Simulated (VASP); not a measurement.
# HgS (P3_221) in VASP: dielectric tensor with PBEsol

Aim: the dielectric tensor of HgS with PBEsol.

Program: VASP 6.6.1. These are calculated values, not measurements. Logs are shortened: lines on timing, memory, paths and dates and some standing lists are left out, and cuts for length are marked.

**1. The cell of the first run**

It takes space group P3_221 (No. 154, trigonal). The conventional cell has a = 4.140 Å, b = 4.140 Å, c = 9.409 Å, α = 90.00°, β = 90.00°, γ = 120.00°. Within 3.3 Å of Hg (site symmetry 2) lie 6 S at 2.39 to 3.27 Å. Within 3.3 Å of S (site symmetry 2) lie 6 Hg at 2.39 to 3.27 Å.

**2. Dielectric tensor, PBEsol**

File INCAR:

```
SYSTEM = HgS
PREC = Accurate
ENCUT = 400
EDIFF = 1E-8
ISMEAR = 0
SIGMA = 0.01
LREAL = .False.
LASPH = .True.
NELM = 120
ALGO = Normal
ISIF = 2
LWAVE = .False.
LCHARG = .False.
GGA = PS
LEPSILON = .True.
GGA_COMPAT = .False.
```

File KPOINTS:

```
Automatic mesh
0
Gamma
  6 6 3
  0 0 0
```

File POSCAR:

```
HgS
1.0
    4.1402129690      0.0000000000      0.0000000000
   -2.0701064845      3.5855296082      0.0000000000
    0.0000000000      0.0000000000      9.4093059773
Hg S
3 3
Direct
    0.2893835006      0.2893835006      0.0000000000
    0.0000000000      0.7106164994      0.3333333333
    0.7106164994      0.0000000000      0.6666666667
    0.5004656409      0.5004656409      0.5000000000
    0.0000000000      0.4995343591      0.8333333333
    0.4995343591      0.0000000000      0.1666666667
```

Potentials or basis: VASP PAW PBE potentials, release 64 (Hg, S).

Command:

```
cat potpaw_PBE.64/Hg/POTCAR potpaw_PBE.64/S/POTCAR > POTCAR
mpirun -np 1 vasp_std > vasp.out
```

OUTCAR:

```text
SYSTEM = HgS
   PREC = Accurate
   ENCUT = 400
   EDIFF = 1E-8
   ISMEAR = 0
   LREAL = .False.
   LASPH = .True.
   NELM = 120
   ISIF = 2
   GGA = PS
   LEPSILON = .True.

 ion  position               nearest neighbor table
   1  0.289  0.289  0.000-   6 2.39   5 2.39   6 3.05   5 3.05   5 3.27   6 3.27   2 3.76   3 3.76

   2  0.000  0.711  0.333-   6 2.39   4 2.39   6 3.05   4 3.05   6 3.27   4 3.27   1 3.76   3 3.76

   3  0.711  0.000  0.667-   5 2.39   4 2.39   5 3.05   4 3.05   5 3.27   4 3.27   1 3.76   2 3.76

   4  0.500  0.500  0.500-   3 2.39   2 2.39   3 3.05   2 3.05   2 3.27   3 3.27
   5  0.000  0.500  0.833-   3 2.39   1 2.39   3 3.05   1 3.05   3 3.27   1 3.27
   6  0.500  0.000  0.167-   2 2.39   1 2.39   2 3.05   1 3.05   2 3.27   1 3.27

  LATTYP: Found a hexagonal cell.
 ALAT       =     4.1402129690
 C/A-ratio  =     2.2726623118

  Lattice vectors:

 A1 = (   4.1402129690,   0.0000000000,   0.0000000000)
 A2 = (  -2.0701064845,   3.5855296082,   0.0000000000)
 A3 = (   0.0000000000,   0.0000000000,   9.4093059773)

Analysis of symmetry for initial positions (statically):
=====================================================================
 Subroutine PRICEL returns:
 Original cell was already a primitive cell.

 Routine SETGRP: Setting up the symmetry group for a
 hexagonal supercell.

 Subroutine GETGRP returns: Found  6 space group operations
 (whereof  2 operations were pure point group operations)
 out of a pool of 24 trial point group operations.

The static configuration has the point symmetry C_2 .
 The point group associated with its full space group is D_3 .

Analysis of symmetry for dynamics (positions and initial velocities):
=====================================================================
 Subroutine PRICEL returns:
 Original cell was already a primitive cell.

 Routine SETGRP: Setting up the symmetry group for a
 hexagonal supercell.

 Subroutine GETGRP returns: Found  6 space group operations
 (whereof  2 operations were pure point group operations)
 out of a pool of 24 trial point group operations.

The dynamic configuration has the point symmetry C_2 .
 The point group associated with its full space group is D_3 .

 Subroutine INISYM returns: Found  6 space group operations
 (whereof  2 operations are pure point group operations),
 and found     1 'primitive' translations

----------------------------------------------------------------------------------------

                                     Primitive cell

  volume of cell :     139.6798

  direct lattice vectors                    reciprocal lattice vectors
     4.140212969  0.000000000  0.000000000     0.241533469  0.139449413  0.000000000
    -2.070106485  3.585529608  0.000000000     0.000000000  0.278898826  0.000000000
     0.000000000  0.000000000  9.409305977     0.000000000  0.000000000  0.106277764

  length of vectors
     4.140212969  4.140212969  9.409305977     0.278898826  0.278898826  0.106277764

  position of ions in fractional coordinates (direct lattice)
     0.289383501  0.289383501  0.000000000
     1.000000000  0.710616499  0.333333333
     0.710616499  0.000000000  0.666666667
     0.500465641  0.500465641  0.500000000
     1.000000000  0.499534359  0.833333333
     0.499534359  0.000000000  0.166666667

  ion indices of the primitive-cell ions
   primitive index   ion index
                 1           1
                 2           2
                 3           3
                 4           4
                 5           5
                 6           6

----------------------------------------------------------------------------------------

 KPOINTS: Automatic mesh

Automatic generation of k-mesh.
[... 94 lines left out ...]
 NGX is ok and might be reduce to    28
   NGX = 13   NGY = 13   NGZ = 31

--------------------------------------- Ionic step        1  -------------------------------------------

 number of electron      53.9999994 magnetization

 E-fermi :   2.4074     XC(G=0): -10.0544

 val. band max:        2.3274637698   @ k =   0.0000   0.0000   0.3333
 cond. band min:       3.5852366194   @ k =   0.0000   0.0000   0.0000
 fundamental gap:      1.2577728496
 Fermi energy:         2.4073646019

 k-point     1 :       0.0000    0.0000    0.0000
  band No.  band energies     occupation
      1     -11.0222      2.00000
      2     -10.0419      2.00000
      3     -10.0419      2.00000
      4      -4.9472      2.00000
      5      -4.9472      2.00000
      6      -4.5208      2.00000
[... 584 lines left out ...]
     31       7.3346      0.00000
     32       7.4419      0.00000

  FORCE on cell =-STRESS in cart. coord.  units (eV):
  Direction    XX          YY          ZZ          XY          YZ          ZX
  --------------------------------------------------------------------------------------
  -------------------------------------------------------------------------------------
  Total        0.4016010      0.4016010      0.5348734      0.0000000      0.0000000      0.0000000
  in kB        4.6065079      4.6065079      6.1351894      0.0000000      0.0000000      0.0000000
  external PRESSURE =       5.1160684 kB  Pullay stress =       0.0000000 kB

 VOLUME and BASIS-vectors are now :
 -----------------------------------------------------------------------------
  energy-cutoff  :      400.00
  volume of cell :      139.68
      direct lattice vectors                 reciprocal lattice vectors
     4.140212969  0.000000000  0.000000000     0.241533469  0.139449413  0.000000000
    -2.070106485  3.585529608  0.000000000     0.000000000  0.278898826  0.000000000
     0.000000000  0.000000000  9.409305977     0.000000000  0.000000000  0.106277764

 POSITION                                       TOTAL-FORCE (eV/Angst)
 -----------------------------------------------------------------------------------
      0.59905      1.03759      0.00000         0.006424      0.011127      0.000000
     -1.47105      2.54794      3.13644         0.006424     -0.011127     -0.000000
      2.94210      0.00000      6.27287        -0.012848      0.000000      0.000000
      1.03602      1.79443      4.70465        -0.042308     -0.073279      0.000000
     -1.03409      1.79110      7.84109        -0.042308      0.073279      0.000000
      2.06818      0.00000      1.56822         0.084616      0.000000     -0.000000
 -----------------------------------------------------------------------------------
    total drift:                                0.000008      0.000013      0.000000

  FREE ENERGIE OF THE ION-ELECTRON SYSTEM (eV)
  ---------------------------------------------------
  free  energy   TOTEN  =       -15.7658869684 eV

  energy  without entropy=      -15.7658869684  energy(sigma->0) =      -15.76588697

 HEAD OF MICROSCOPIC STATIC DIELECTRIC TENSOR (INDEPENDENT PARTICLE, excluding Hartree and local field effects)
 ------------------------------------------------------
           9.429827     0.000000     0.000000
           0.000000     9.429827     0.000000
           0.000000     0.000000    11.063921
 ------------------------------------------------------

 Free energy of the ion-electron system (eV)
  ---------------------------------------------------
  ---------------------------------------------------
  free energy    TOTEN  =        -3.05180671 eV

  energy without entropy =       -3.05180671

------------------------ aborting loop because EDIFF is reached ----------------------------------------

--------------------------------------- Ionic step        2  -------------------------------------------

------------------------ aborting loop because EDIFF is reached ----------------------------------------

--------------------------------------- Ionic step        3  -------------------------------------------

 Free energy of the ion-electron system (eV)
  ---------------------------------------------------
  ---------------------------------------------------
  free energy    TOTEN  =        -3.83959582 eV

  energy without entropy =       -3.83959582

------------------------ aborting loop because EDIFF is reached ----------------------------------------

 PIEZOELECTRIC TENSOR FIELD DIRECTION 3  (e Angst)
 -----------------------------------------------------------------------------
    -0.00257  0.00000  0.00000           ( -0.00000 -0.00000  0.00000)
    -0.00000 -0.00257  0.00000           ( -0.00000 -0.00000  0.00000)
     0.00000  0.00000 -0.00171           (  0.00000  0.00000 -0.00001)

 PIEZOELECTRIC TENSOR FIELD DIRECTION 3  (C/m^2)
 -----------------------------------------------------------------------------
    -0.00030  0.00000  0.00000
    -0.00000 -0.00030  0.00000
     0.00000  0.00000 -0.00020

 MACROSCOPIC STATIC DIELECTRIC TENSOR (including local field effects in DFT)
 ------------------------------------------------------
           8.476573     0.000000     0.000000
           0.000000     8.476573    -0.000000
           0.000000     0.000000    10.437331
 ------------------------------------------------------

 PIEZOELECTRIC TENSOR (including local field effects)  for field in x, y, z        (e  Angst)
          XX          YY          ZZ          XY          YZ          ZX
  --------------------------------------------------------------------------------
  x    -1.03487     1.03487    -0.00000     0.00000    -0.96192     0.00000
  y     0.00000     0.00000    -0.00000     1.03487     0.00000     0.96192
  z     0.00000    -0.00000     0.00000    -0.00000     0.00000    -0.00000

 PIEZOELECTRIC TENSOR (including local field effects)  for field in x, y, z        (C/m^2)
          XX          YY          ZZ          XY          YZ          ZX
  --------------------------------------------------------------------------------
  x    -0.11870     0.11870    -0.00000     0.00000    -0.11034     0.00000
  y     0.00000     0.00000    -0.00000     0.11870     0.00000     0.11034
  z     0.00000    -0.00000     0.00000    -0.00000     0.00000    -0.00000

 BORN EFFECTIVE CHARGES (including local field effects) (in |e|, cummulative output)
 ---------------------------------------------------------------------------------
 ion    1
    1     2.21191    -0.37241    -0.10716
    2    -0.37241     1.78189     0.06187
    3     0.38326    -0.22127     2.31550
 ion    2
    1     2.21191     0.37241     0.10716
    2     0.37241     1.78189     0.06187
    3    -0.38326    -0.22127     2.31550
 ion    3
    1     1.56688     0.00000     0.00000
    2     0.00000     2.42692    -0.12373
    3     0.00000     0.44255     2.31550
 ion    4
    1    -2.17683     0.31165    -0.18247
    2     0.31165    -1.81697     0.10535
    3    -0.21201     0.12240    -2.31550
 ion    5
    1    -2.17683    -0.31165     0.18247
    2    -0.31165    -1.81697     0.10535
    3     0.21201     0.12240    -2.31550
 ion    6
    1    -1.63704     0.00000     0.00000
    2     0.00000    -2.35676    -0.21070
    3     0.00000    -0.24480    -2.31550
```

It took 10 min on 1 thread of Intel Xeon Platinum 8488C (Sapphire Rapids), shared host; peak memory 0.49 GiB.

What came out:

| Property | Result |
| --- | --- |
| Band gap on the k mesh | 1.26 eV (least direct gap 1.28 eV) |
| Electronic dielectric tensor (diagonal) | 8.48, 8.48, 10.44 |
| Born charges (mean of the diagonal) | Hg +2.10; S -2.10 e |

Electronic dielectric tensor:
```
 8.48  0.00  0.00
 0.00  8.48  0.00
 0.00  0.00 10.44
```

Born effective charge tensors (e):
atom 1, Hg
```
 2.21 -0.37 -0.11
-0.37  1.78  0.06
 0.38 -0.22  2.32
```
atom 2, Hg
```
 2.21  0.37  0.11
 0.37  1.78  0.06
-0.38 -0.22  2.32
```
atom 3, Hg
```
 1.57  0.00  0.00
 0.00  2.43 -0.12
 0.00  0.44  2.32
```
atom 4, S
```
-2.18  0.31 -0.18
 0.31 -1.82  0.11
-0.21  0.12 -2.32
```
atom 5, S
```
-2.18 -0.31  0.18
-0.31 -1.82  0.11
 0.21  0.12 -2.32
```
atom 6, S
```
-1.64  0.00  0.00
 0.00 -2.36 -0.21
 0.00 -0.24 -2.32
```

Caveat: the PAW data sets were made with another functional, which shifts forces and pressure a little; spin-orbit coupling is left out, which moves the levels of the heavy elements; an odd mesh through Γ misses points on the zone boundary, where band edges can lie.
